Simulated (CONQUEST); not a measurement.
CuTe2:

```xyz
12
Lattice="6.6383 0.0000 0.0000 0.0000 6.6383 0.0000 0.0000 0.0000 6.6383" Properties=species:S:1:pos:R:3 pbc="T T T"
Te    2.5206    2.5206    4.1177
Te    0.7985    5.8397    2.5206
Te    5.8397    4.1177    5.8397
Te    4.1177    0.7985    0.7985
Te    4.1177    4.1177    2.5206
Te    5.8397    0.7985    4.1177
Te    0.7985    2.5206    0.7985
Te    2.5206    5.8397    5.8397
Cu    0.0000    0.0000    0.0000
Cu    3.3191    3.3191    0.0000
Cu    3.3191    0.0000    3.3191
Cu    0.0000    3.3191    3.3191
```

The cell comes from a database or a generator and needn't be the stable form of this composition.

* Program: CONQUEST 1.3
* Task: single point
* Functional: PBE
* Potentials or basis: PseudoDojo NC PBE, DZP, grid cutoff 150 Ha
* k mesh: 4 × 4 × 4
* Occupations: fermi-dirac, width 0.05 eV
* Spin: no spin polarisation

On this cell: pressure 2.2 GPa; largest force 0.575 eV/Å; band gap on the k mesh none (metal or under the smearing width).

The same run follows on a disturbed copy (atoms moved at random, drawn with an rms of 0.05 Å):

```xyz
12
Lattice="6.6383 0.0000 0.0000 0.0000 6.6383 0.0000 0.0000 0.0000 6.6383" Properties=species:S:1:pos:R:3 pbc="T T T"
Te    2.5378    2.5520    4.1515
Te    0.7839    5.8648    2.5149
Te    5.7975    4.1261    5.8607
Te    4.1064    0.7653    0.7719
Te    4.1527    4.1049    2.4833
Te    5.8713    0.8147    4.1164
Te    0.7638    2.5177    0.8191
Te    2.5178    5.8344    5.8553
Cu    6.6319    0.0226    0.0390
Cu    3.3152    3.2614    6.6224
Cu    3.3554    6.6021    3.3349
Cu    0.0281    3.3156    3.3473
```

**Question.** What changes?

**Answer.** The energy (extrapolated to zero smearing) moves by +5.4 meV/atom; pressure 2.4 GPa; largest force 0.960 eV/Å; band gap on the k mesh none (metal or under the smearing width).

Forces on the atoms (eV/Å):
```
Te  -0.298 -0.422  0.045
Te   0.570 -0.508 -0.299
Te  -0.110  0.315 -0.377
Te   0.429  0.566  0.647
Te   0.150  0.240 -0.110
Te  -0.519  0.333  0.498
Te   0.472 -0.234  0.238
Te  -0.513 -0.518 -0.574
Cu  -0.022 -0.030 -0.139
Cu  -0.075  0.128  0.089
Cu  -0.047  0.081 -0.001
Cu  -0.009  0.071  0.016
```

Stress tensor (GPa, compression positive):
```
2.40 0.04 0.09
0.04 2.48 0.31
0.09 0.31 2.45
```

Caveats: the basis of atomic orbitals isn't converged, which shifts pressures, moduli and gaps.

Time and hardware: of two timed runs behind this (PBE single point), the shorter took 2.6 min of wall time and the longer 3.3 min, on one thread of Intel Xeon Platinum 8488C (Sapphire Rapids). Launch command: `OMP_NUM_THREADS=1 Conquest`. The hosts were shared, so the times are rough.
